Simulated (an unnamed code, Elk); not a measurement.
Cs: levels along high-symmetry lines

```xyz
1
Lattice="-3.0225 3.0225 3.0225 3.0225 -3.0225 3.0225 3.0225 3.0225 -3.0225" Properties=species:S:1:pos:R:3 pbc="T T T"
Cs    0.0000    0.0000    0.0000
```

Structure: COD 9011010, as refined from experiment and not relaxed.

Spin–orbit coupling is left out, though it moves levels of the heavy atoms by tenths of an eV or more.

Theory: DFT, PBE, all-electron APW+lo, Dirac cores, scalar-relativistic bands in Elk 11.2.3 with local patches.

Settings: a Γ-centred 8×8×8 k mesh, Fermi–Dirac smearing of 0.0544 eV, R·Kmax = 8 on the mean sphere radius, lmax = 10, no spin polarisation; Elk's stock basis has no local orbital for empty d or f shells, so empty levels can lie too high; the unnamed code's LAPW agrees with Elk's plain run of this crystal in finding no gap (where the two part, Elk's levels and gaps are left out).

Points in fractions of the reciprocal vectors of this cell: Γ (0, 0, 0), H (0.5, -0.5, 0.5), N (0, 0, 0.5), P (0.25, 0.25, 0.25). The path joins them by straight lines in the order Γ–H–N–Γ–P–H–P–N; legs that retrace an earlier one aren't tabulated. Energies are in eV from the Fermi level.

Q: Is there a gap?

A: none: with an odd electron count and no spin polarisation the bands can't all be full, a metal in this set-up (spin order or a larger cell could open a gap).

Q: List the levels between -14 and 4.5 eV at the symmetry points.

A: 
Γ: -10.58 (×3), -1.73, 2.50 (×3), 3.39 (×2)
H: -10.69 (×3), 0.60 (×2), 3.09 (×3)
N: -10.74, -10.63, -10.58, 0.01, 0.91, 1.63, 3.24, 3.86, 4.33
P: -10.66 (×3), 0.99 (×3), 2.48, 3.94 (×2)

Wall-clock: unnamed code, 2.4 s, on one thread (processor not recorded). The unnamed code was a development build.
